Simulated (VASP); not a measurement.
# Sn2Ir: single point with PBEsol

Sn2Ir:

```xyz
3
Lattice="0.0000 3.1690 3.1690 3.1690 0.0000 3.1690 3.1690 3.1690 0.0000" Properties=species:S:1:pos:R:3 pbc="T T T"
Sn    1.5845    1.5845    1.5845
Sn    4.7535    4.7535    4.7535
Ir    0.0000    0.0000    0.0000
```

```json
{"Program": "VASP 6.6.1", "Task": "single point", "Functional": "PBEsol", "Potentials or basis": "VASP PAW PBE potentials, release 64 (Sn_d, Ir)", "Cutoff": "520 eV", "k mesh": "6 × 6 × 6", "Occupations": "methfessel-paxton, width 0.05 eV", "Spin": "no spin polarisation"}
```

The pressure is 0.1 GPa. The band gap on the k mesh is none (metal or under the smearing width).

Levels at points of the mesh, in eV from the Fermi level:
```tsv
k point	band 16	band 17	band 18	band 19	band 20	band 21	band 22	band 23
(0.00, 0.00, 0.00)	-2.17	-2.17	3.59	3.59	3.59	3.91	3.91	3.91
(0.50, 0.00, 0.00)	-2.10	-2.10	-0.07	-0.07	1.28	2.57	4.15	4.15
(0.50, 0.50, 0.00)	-2.53	-2.53	-2.22	-2.01	1.27	3.31	8.18	8.18
```

Run time: 66 s on 1 thread of AMD EPYC 7R43 64-Core Processor (Zen 3), on a shared host, peak memory 0.16 GiB.

Caveat: the PAW data sets were made with another functional, which shifts forces and pressure a little. The run has no spin-orbit coupling, so splittings on Ir are missing.
